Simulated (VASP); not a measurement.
# Settings for SiO₂: self-consistent run

SiO₂, P1 (no. 1), 36 atoms in the cell. PBE; PAW potentials Si, O (PBE set). VASP 6.6.1.

Wanted: energy within 0.5 meV/atom; forces within 0.003 eV/Å.

What the run is for: forces in a large cell; Accuracy asked: tight; Cell repeated: 2 × 2 × 1.

POSCAR:
```
SiO2
1.0
    9.8331156148      0.0000000000      0.0000000000
   -4.9165578074      8.5157279208      0.0000000000
    0.0000000000      0.0000000000      5.4316252501
Si O
12 24
Direct
    0.2302630000      0.0011390000      0.6721660000
    0.2404530000      0.5000090000      0.6588840000
    0.7306540000     -0.0017280000      0.6650480000
    0.7317700000      0.4977700000      0.6629500000
    0.2682210000      0.2695750000      0.0045480000
    0.2688700000      0.7661960000      0.0035960000
    0.7710120000      0.2675180000      0.0042600000
    0.7684060000      0.7730160000      0.0107930000
   -0.0018670000      0.2333110000      0.3352180000
   -0.0044520000      0.7310640000      0.3209570000
    0.4993410000      0.2268240000      0.3250100000
    0.5004200000      0.7362050000      0.3268180000
    0.3710290000      0.0766850000      0.4555510000
    0.3647210000      0.5721790000      0.4480340000
    0.8661720000      0.0739220000      0.4496690000
[... 8 lines left out ...]
    0.7066250000      0.6357410000      0.7843180000
    0.1372240000      0.2085020000      0.2159280000
    0.1373170000      0.7082410000      0.2171560000
    0.6338570000      0.2066670000      0.2156270000
    0.6323450000      0.7094520000      0.2217170000
    0.2913500000      0.4266730000      0.8796190000
    0.2955160000      0.9259790000      0.8839990000
    0.7936540000      0.4332450000      0.8748710000
    0.7970900000      0.9280880000      0.8792240000
    0.0716430000      0.3658220000      0.5482820000
    0.0740610000      0.8620040000      0.5469840000
    0.5719260000      0.3674930000      0.5413200000
    0.5671490000      0.8609950000      0.5461040000
```

The series start from Plane-wave cutoff (eV): 460; Projection operators (LREAL): Auto, ROPT -0.00025; Precision mode (PREC): Normal; Electronic threshold (eV): 1e-5; Parallel layout: defaults; Program: vasp_std; Electronic algorithm: ALGO=Normal; Bands a block (NSIM): NSIM=4; Data layout and linear algebra: defaults. Each series keeps the choices made before it, and each single choice may use up half of a tolerance.

## Plane-wave cutoff (eV)

| Plane-wave cutoff (eV) | Energy less reference (meV/atom) | Forces, largest deviation (eV/Å) | SCF iterations | Time (s) |
|---|---|---|---|---|
| 360 | -43.54 | 0.0291 | 14 | 7.8 |
| 400 | -10.11 | 0.0164 | 14 | 7.9 |
| 460 | 0.70 | 0.0173 | 14 | 8.9 |
| 520 | 3.72 | 0.0147 | 14 | 8.8 |
| 640 (reference) | 0.00 | 0.0000 | 14 | 11 |

Chosen: 640; the next looser run is off by more than half of the tolerance, so convergence isn't shown beyond this value.

## Projection operators (LREAL)

| Projection operators (LREAL) | Energy less reference (meV/atom) | Forces, largest deviation (eV/Å) | SCF iterations | Time (s) |
|---|---|---|---|---|
| Auto, ROPT -0.005 | -6.07 | 0.2166 | 14 | 11 |
| Auto, ROPT -0.002 | -0.27 | 0.0701 | 14 | 12 |
| Auto, ROPT -0.001 | -0.18 | 0.0701 | 14 | 11 |
| Auto, ROPT -0.0005 | -0.16 | 0.0186 | 14 | 12 |
| Auto, ROPT -0.00025 | -0.11 | 0.0137 | 14 | 11 |
| Auto, ROPT -0.0001 | -0.22 | 0.0045 | 14 | 12 |
| False (reference) | 0.00 | 0.0000 | 14 | 16 |

Chosen: False; the one before it in the list is off by more than half of the tolerance.

## Precision mode (PREC)

| Precision mode (PREC) | Energy less reference (meV/atom) | Forces, largest deviation (eV/Å) | SCF iterations | Time (s) |
|---|---|---|---|---|
| SingleN | -0.74 | 0.0147 | 14 | 16 |
| Normal | -0.02 | 0.0011 | 14 | 16 |
| Accurate (reference) | 0.00 | 0.0000 | 14 | 21 |

Chosen: Normal, the loosest value from which every tighter one stays within half of the tolerance.

## Electronic threshold (eV)

| Electronic threshold (eV) | Energy less reference (meV/atom) | Forces, largest deviation (eV/Å) | SCF iterations | Time (s) |
|---|---|---|---|---|
| 0.001 | 0.00 | 0.0084 | 12 | 13 |
| 0.0001 | 0.00 | 0.0056 | 13 | 13 |
| 1e-5 | 0.00 | 0.0024 | 14 | 16 |
| 1e-6 | 0.00 | 0.0012 | 15 | 15 |
| 1e-7 (reference) | 0.00 | 0.0000 | 18 | 16 |

Chosen: 1e-6.

## Parallel layout

| Parallel layout | Energy less reference (meV/atom) | Forces, largest deviation (eV/Å) | SCF iterations | Time (s) |
|---|---|---|---|---|
| defaults | 0.00 | 0.0000 | 15 | 15 |
| NCORE=2 | 0.00 | 0.0001 | 15 | 14 |
| NCORE=4 | 0.00 | 0.0001 | 15 | 13 |
| NCORE=8 | 0.00 | 0.0002 | 15 | 12 |
| NPAR=2 | 0.00 | 0.0001 | 15 | 13 |

Chosen: defaults; no other choice that stays within half of the tolerance saves 30 % of the time.

## Program

| Program | Energy less reference (meV/atom) | Forces, largest deviation (eV/Å) | SCF iterations | Time (s) |
|---|---|---|---|---|
| vasp_std | 0.00 | 0.0000 | 15 | 15 |
| vasp_gam | 0.00 | 0.0002 | 15 | 11 |

Chosen: vasp_std.

## Electronic algorithm

| Electronic algorithm | Energy less reference (meV/atom) | Forces, largest deviation (eV/Å) | SCF iterations | Time (s) |
|---|---|---|---|---|
| ALGO=Normal | 0.00 | 0.0000 | 15 | 15 |
| ALGO=Fast | 0.00 | 0.0015 | 17 | 16 |
| ALGO=VeryFast | 0.00 | 0.0013 | 23 | 15 |
| ALGO=All ISEARCH=1 | 0.00 | 0.0013 | 18 | 15 |

Chosen: ALGO=Normal.

## Bands a block (NSIM)

| Bands a block (NSIM) | Energy less reference (meV/atom) | Forces, largest deviation (eV/Å) | SCF iterations | Time (s) |
|---|---|---|---|---|
| NSIM=4 | 0.00 | 0.0000 | 15 | 15 |
| NSIM=1 | 0.00 | 0.0000 | 15 | 14 |
| NSIM=2 | 0.00 | 0.0000 | 15 | 14 |
| NSIM=8 | 0.00 | 0.0005 | 15 | 15 |
| NSIM=16 | 0.00 | 0.0007 | 15 | 15 |

Chosen: NSIM=4.

## Data layout and linear algebra

| Data layout and linear algebra | Energy less reference (meV/atom) | Forces, largest deviation (eV/Å) | SCF iterations |
|---|---|---|---|
| defaults | 0.00 | 0.0000 | 15 |
| LPLANE=False | 0.00 | 0.0000 | 15 |
| LSCALAPACK=False | 0.00 | 0.0000 | 15 |
| LSCALU=True | 0.00 | 0.0000 | 15 |

Chosen: defaults.

## All choices together

| Input | Energy less reference (meV/atom) | Forces, largest deviation (eV/Å) |
|---|---|---|
| the program's defaults (naive) | -8.80 | 0.1956 |
| chosen settings | -0.02 | 0.0012 |
| reference settings throughout | 0.00 | 0.0000 |

The chosen settings stay within the tolerance of the reference run, but the reference itself isn't shown to be converged in: Plane-wave cutoff (eV).

## The input

INCAR:
```
SYSTEM = SiO2
  ALGO = Normal
  EDIFF = 1E-6
  EFERMI = MIDGAP
  ENCUT = 640
  GGA = PE
  GGA_COMPAT = .False.
  ISIF = 2
  ISMEAR = 0
  ISYM = 0
  LASPH = .True.
  LCHARG = .False.
  LREAL = .False.
  LWAVE = .False.
  NELM = 120
  NSIM = 4
  PREC = Normal
  SIGMA = 0.03
```

KPOINTS:
```
k-points
0
Gamma
  1 1 1
```

Commands:
```
cat potpaw_PBE.64/Si/POTCAR potpaw_PBE.64/O/POTCAR > POTCAR
mpirun -np 8 vasp_std > vasp.out
```

Limits: Only the k mesh 1 × 1 × 1 was run, so its error is untested.

The chosen input took VASP 6.6.1 15 s on 8 cores (Intel Xeon Platinum 8488C (Sapphire Rapids)), a shared host.

## An input that fails: Gamma-only program on a mesh of k points

VASP's message: You are using the Gamma-point-only version with more than one k-point or some other non-Gamma k-point.

k mesh: 1 × 1 × 1 becomes 2 × 2 × 2.

Changes against the starting input:
```
- NELM = 120
+ NELM = 81
- vasp_std
+ vasp_gam
(KPOINTS)
-k-points
+Automatic mesh
-  1 1 1
+  2 2 2
+  0 0 0
```
